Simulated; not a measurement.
# CsH: the cell at several levels of theory

An exercise on one series of results from a longer session: the logs are not shown, and one member is left open.

Code: an electronic-structure code. PAW datasets, plane waves, zero pressure. Computed at 0 K without zero-point motion; spin polarisation is off.

## The structure to begin with

It is cubic, Fm-3m (No. 225); conventional cell a = 6.376 Å, 32.40 Å³ an atom. Near Cs stand 6 H at 3.19 Å; near H stand 6 Cs at 3.19 Å.

The structure in full:

```
Cs H
1.0
     0.00000    3.18800    3.18800
     3.18800    0.00000    3.18800
     3.18800    3.18800    0.00000
Cs H
1 1
Direct
  0.00000 0.00000 0.00000
  0.50000 0.50000 0.50000
```

Set-up of the first run:

Input file input.yaml:

```yaml
crystal:
  lattice:
    - [0.0, 3.188, 3.188]
    - [3.188, 0.0, 3.188]
    - [3.188, 3.188, 0.0]
  atoms:
    - { symbol: Cs, position: [0.0, 0.0, 0.0] }
    - { symbol: H, position: [0.5, 0.5, 0.5] }
kpoints:
  mp_grid: { grid: [6, 6, 6] }
hamiltonian:
  xc: pbe
scf:
  occupations: { method: fermi_dirac, width: 0.02 }
relax:
  f_tol: 0.005
  cell: {}
```

Command:

```console
$ dft run input.yaml --threads 2 --pin off --max-ram 2211MiB --backend cpu --events-out ev --progress --plain --runs-dir out
```

Among the steps run: Relaxing with PBE; Relaxation with r2SCAN; Relaxation with PBEsol; LDA: cell and atoms; Relaxation with HSE06.

One table of the session follows, with a row left open; its other results are not shown here.

| level | a (Å) | volume (Å³/atom) |
| --- | --- | --- |
| PBE | 6.433 | 33.279 |
| r2SCAN | 6.378 | 32.437 |
| PBEsol | ? | ? |
| LDA | 6.105 | 28.448 |
| HSE06 | 6.405 | 32.852 |

Estimate the missing values for PBEsol.

The run gave: a (Å): 6.257; volume (Å³/atom): 30.618. In the column «a (Å)» it lies between LDA (6.105) and r2SCAN (6.378).

In words: The first relaxation changed the volume by +2.7 % from the start. LDA gives the smallest cell and PBE the largest; they differ by 17.0 % in volume, a mean of 5.4 % in length. The meshes differ: PBE 6×6×6, r2SCAN 6×6×6, PBEsol 6×6×6, LDA 6×6×6, HSE06 4×4×4.

Wall-clock times with 2 atoms in the input: PBE relaxation, 3.2 s; LDA relaxation, 3.7 s; PBEsol relaxation, 4.4 s; r2SCAN relaxation, 9.5 s; HSE06 relaxation, 52 s. They ran on 2 threads (processor not recorded). The times give a sense of scale, and aren't a controlled comparison. The program was a development build.
